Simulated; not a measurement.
# Convergence of Al3Cu with the plane-wave cutoff

All numbers below come from DFT PBE, scalar-relativistic, plane waves, PAW.

```
Al Cu
1.0
     2.75565    0.00686    0.01214
     0.00686    2.82830    0.00470
     0.03283    0.01272    7.58822
Al Cu
3 1
Direct
  0.97711 0.97777 0.49685
  0.48303 0.48989 0.23826
  0.47609 0.53850 0.76707
  0.00950 0.01290 0.00658
```

```
Γ-centred k-mesh               : 10×10×4
occupation rule                : Gaussian smearing, 0.1 eV
spin treatment                 : unpolarised
valence charge of the PAW sets : Al 3, Cu 19
```

The atoms stay fixed while the plane-wave cutoff is varied. ΔE is the energy extrapolated to zero smearing, less that of the reference run (600 eV). The cell was strained and its atoms displaced at random, so that forces don't vanish. Pressure is positive in compression and holds a correction for the finite cutoff (Pulay stress).

Times are rough; the reference took 23 s on 1 thread of Arm Neoverse V2, on a shared host, peak memory 0.55 GiB.

```tsv
cutoff (eV)	ΔE (meV/atom)	P (GPa)	largest change of a force component (eV/Å)	plane waves at Γ	wall time (s)
200	?	?	?	?	?
250	713	5.49	0.122	527	9.1
300	89.9	2.53	0.018	689	12
350	9.32	2.00	0.004	881	13
420	?	?	?	?	?
600	0.00	1.99	0.000	1977	23
```

Question: Fill in the withheld rows.

Answer: The withheld rows:

| cutoff (eV) | ΔE (meV/atom) | P (GPa) | largest change of a force component (eV/Å) | plane waves at Γ | wall time (s) |
| --- | --- | --- | --- | --- | --- |
| 200 | 4054 | 1.10 | 0.050 | 387 | 7.2 |
| 420 | 1.10 | 1.99 | 0.000 | 1195 | 16 |